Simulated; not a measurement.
BaMoO3, space group Pm-3m, a frozen displacement of one atom

Computed with the DFT code, driven from Python.

The script reads `bamoo3.xyz`:
```text
5
Lattice="4.04839936 0.0 0.0 0.0 4.04839936 0.0 0.0 0.0 4.04839936" Properties=species:S:1:pos:R:3 pbc="T T T"
Ba    2.02419968    2.02419968    2.02419968
Mo    0.00000000    0.00000000    0.00000000
O     0.00000000    2.02419968    0.00000000
O     0.00000000    0.00000000    2.02419968
O     2.02419968    0.00000000    0.00000000
```

The cells in order, each with its output:

```python
import warnings

import dft as az
import numpy as np
```

```python
SETTINGS = {
    'filling': 'Gaussian',
    'smearing_width': 0.05,
    'xc': 'pbe',
    'scf_tol': 1e-07,
}
```

```python
warnings.simplefilter('ignore', az.DeckWarning)
```

```python
crystal = az.Crystal.from_extxyz('bamoo3.xyz')
```

```python
len(crystal.resolved().sites)
```

    5

```python
inverse = np.linalg.inv(np.array(crystal.lattice.vectors))
home = np.array(crystal.sites[4].position)
values = np.linspace(-0.05, 0.05, 5)
energies, pulls = [], []
for shift in values:
    moved = crystal.move(4, to=home + shift * inverse[0])
    base = (
        moved.calculation()
        .kpoints(5)
        .occupations(SETTINGS['filling'], width=SETTINGS['smearing_width'])
        .functional(SETTINGS['xc'])
        .scf(tolerance=SETTINGS['scf_tol'])
        .forces()
    )
    r = base.run(threads=1).report
    energies.append(r['free_energy_ev'])
    pulls.append(r['forces_ev_ang'][4][0])
```

    

```python
# the force is minus the slope of the free energy
print('shift (A)   dE (eV)   force along x (eV/A)')
for shift, e, f in zip(values, energies, pulls):
    print(f'{shift:8.3f} {e - energies[2]:10.5f} {f:12.4f}')
print(f'stiffness from energies {2 * np.polyfit(values, energies, 2)[0]:.3f}, from forces {-np.polyfit(values, pulls, 1)[0]:.3f} eV/A^2')
```

    shift (A)   dE (eV)   force along x (eV/A)
      -0.050    0.01795       0.7235
      -0.025    0.00446       0.3575
       0.000    0.00000       0.0000
       0.025    0.00446      -0.3575
       0.050    0.01795      -0.7235
    stiffness from energies 14.370, from forces 14.437 eV/A^2

The curvature of the energy gives 14.370 eV/Å² and the slope of the force 14.437 eV/Å², a positive curvature.

Spin is left out of this run. For a metal this k-point mesh is coarse: on a finer one energies can move by several to tens of meV an atom and pressures by half a GPa or more, differences at one mesh by less. In a metal a curvature from energy changes of a few meV or less hangs on mesh and smearing, in size and even in sign. This cell is a computed structure, which may not be the phase found in nature. All periodic images of the atom move with it, so the curvature is one diagonal element of the zone-centre force constants and no normal mode; a positive value doesn't exclude soft modes in which several atoms move. Run time: 6.9 s on 1 thread of Intel(R) Xeon(R) 6975P-C (Granite Rapids) (shared host), peak memory 0.44 GiB.

(Lines on the test bed's own set-up are left out of the output.)
